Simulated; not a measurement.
# Hf: a fit and a missing row

Hf, P6_3/mmc, a = 3.204 Å, c = 5.069 Å. The program: PBE, PAW, 420 eV, Γ-centred 18×18×8 mesh on 2 atoms, Gaussian smearing 0.10 eV; no spin polarisation. Shape and atoms are relaxed at each volume; pressure is positive in compression.

```
V (Å³/atom) P (GPa)
     21.182     7.36
     21.858     3.42
     22.535    -0.01
     23.211    -3.02
     23.887        ?
```

Q: Take V0 = 22.535 Å³/atom, count pressures from its P0 = -0.01 GPa, fit the third-order Birch–Murnaghan form to the other rows, and predict the missing pressure.

A: With the Eulerian strain f = ½[(V0/V)^(2/3) − 1] and y = (P − P0)/[3f(1 + 2f)^(5/2)], the form is the line y = B0 + 1.5 B0 (B0′ − 4) f. Rows (f, y): 0.02107, 105.2; 0.01027, 105.8; -0.00976, 108.0. Means f = 0.007193, y = 106.33; Σ(Δf)² = 0.0004894, ΣΔfΔy = -0.04562; the slope is their ratio. y = 107.0 − 93.21 f GPa, so B0 = 107.0 GPa and B0′ = 4 + 2 × (-93.21)/(3 × 107.0) = 3.42. At V = 23.887, f = -0.01905, y = 108.78 and P = -5.65 GPa. The run gave -5.64 GPa, so the fit is 0.01 GPa too low, within twice the rms miss on the fitted rows (0.007 GPa). The form still works here, 33 % of the fitted range beyond its end.

Spin–orbit coupling is left out, which can shift energies with elements as heavy as these.

Wall-clock times with 2 atoms in the input, where recorded: PBE fixed-volume relaxation (7 runs), 16 to 29 s each; PBE cell relaxation, 33 s. They ran on one thread of Arm Neoverse V2. The times give a sense of scale, and aren't a controlled comparison. The hosts were shared with other jobs. The program was a development build.
